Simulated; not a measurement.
**Na2HgO2: energy along a strain**

Na2HgO2, I4/mmm, a = 3.420 Å, c = 13.320 Å (as given, not relaxed at this level: -3.5 GPa, forces to 0.12 eV/Å). The structure is a COD entry; whether it is the stable form wasn't checked. The program: LDA, PAW, 420 eV, Γ-centred 12×12×12 mesh on 5 atoms, Gaussian smearing 0.05 eV; no spin polarisation. Cell vectors (Å): -1.710 1.710 6.660; 1.710 -1.710 6.660; 1.710 1.710 -6.660. The cell is strained by x per cent times the pattern (1 1 0 0 0 0) in the order xx yy zz yz xz xy (engineering shears), with fractional coordinates held. y is the free energy over the start, V0 = 15.580 Å³/atom.

| x (%) | y (meV/atom) |
| --- | --- |
| -6.00 | -5.41 |
| -4.50 | -11.86 |
| -3.00 | -12.50 |
| 0.00 | 0.00 |
| 1.50 | ? |
| 4.50 | 42.87 |
| 6.00 | 61.49 |

Problem. Fit y = c1 x + c2 x² + c3 x³ to the other rows, get the stiffness along the pattern, and predict the missing energy.

Solution. Least squares on the rows shown. y = 6.7608 x + 0.77548 x² − 0.033012 x³. The clamped-ion stiffness p·C·p = 2 × 7.755 eV × 160.2 / 15.580 Å³ = 159 GPa (second derivative at the start, which stands under stress). At x = 1.50 the fit asked for gives 11.77 meV/atom. The run gave 11.65 meV/atom, so the fit is 0.12 meV/atom too high, within the rms miss on the fitted rows (0.16 meV/atom).

Spin–orbit coupling is left out, which can shift energies with elements as heavy as these.

Timing: 7 of the runs behind this (LDA single point; inputs of 5 atoms) took 11 to 14 s of wall time each (median 12 s), on one thread (processor not recorded). The program was a development build.
